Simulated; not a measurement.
## Spin spirals in MnAu (P4/mmm)

```
CELL_PARAMETERS angstrom
3.18872 0.00000 0.00000
0.00000 3.18872 0.00000
0.00000 0.00000 3.30986
ATOMIC_POSITIONS crystal
Mn 0.50000 0.50000 0.50000
Au 0.00000 0.00000 0.00000
```

The geometry is a structure from the Materials Project, held fixed and not relaxed.

Functional, mesh and filling: PBE, 12×12×12 k mesh, Fermi–Dirac smearing of 0.03 eV. PAW means the program on its default frozen-core files. Site moments are integrated in spheres about the atoms. Start moments (μB): Mn1 4.

Flat spirals without spin–orbit coupling: moments start in the xy plane and turn about z by q·R from cell to cell, and their directions inside a cell are free. q runs from Γ to M = (0.500, 0.500, 0.000) in reciprocal cell vectors. Energies count from each method's run at q = 0. Each q is a vector of the k mesh, and the mesh is shifted by q/2 where needed, so that both spin components are sampled on the same points as at q = 0. In the program a GGA is taken by the program's default for non-collinear spins.

```json
{"fraction of Γ–M": "0.000", "q (1/Å)": "0.000", "ΔF PAW (meV/cell)": "0.0", "largest moment, PAW (μB)": "3.99"}
{"fraction of Γ–M": "0.167", "q (1/Å)": "0.232", "ΔF PAW (meV/cell)": "-9.2", "largest moment, PAW (μB)": "3.98"}
{"fraction of Γ–M": "0.333", "q (1/Å)": "0.464", "ΔF PAW (meV/cell)": "?", "largest moment, PAW (μB)": "3.98"}
{"fraction of Γ–M": "0.500", "q (1/Å)": "0.697", "ΔF PAW (meV/cell)": "-33.4", "largest moment, PAW (μB)": "3.97"}
{"fraction of Γ–M": "0.667", "q (1/Å)": "0.929", "ΔF PAW (meV/cell)": "-8.7", "largest moment, PAW (μB)": "3.97"}
{"fraction of Γ–M": "0.833", "q (1/Å)": "1.161", "ΔF PAW (meV/cell)": "?", "largest moment, PAW (μB)": "3.97"}
{"fraction of Γ–M": "1.000", "q (1/Å)": "1.393", "ΔF PAW (meV/cell)": "+87.2", "largest moment, PAW (μB)": "3.97"}
```

Problem. Give the missing entry: row "0.833", column "ΔF PAW (meV/cell)".

Solution. +47.1.

Problem. Fill in "ΔF PAW (meV/cell)" for the row "0.333".

Solution. -27.7.

The lowest point lies at 0.500 of the way, 33.4 meV/cell under q = 0, so a modulated state wins along this line.

Problem. A further pair of PAW runs: spiral at 1 of the way from Γ to M, mesh halved and not shifted, against the same at q = 0. What is the energy difference?

Solution. +86.8 meV/cell, with a largest moment of 3.94 μB. The halved mesh isn't converged.

The runs typed with the search for lower states off end where their start leads. Spin–orbit coupling is left out although heavy atoms are present. The magnetic state is the one that this cell and start allow. It needn't be the compound's measured order, which may need a larger cell or be absent.

Time and hardware: 9 timed runs behind this (inputs of 2 atoms) took 18 s to 2.5 min of wall time each (median 2.3 min), on 2 threads of Arm Neoverse V1. Launch command: `dft run input.yaml --threads 2 --pin off --max-ram 5120MiB --backend cpu --events-out ev --progress --plain --runs-dir out`. The hosts were shared, and the program was a development build.
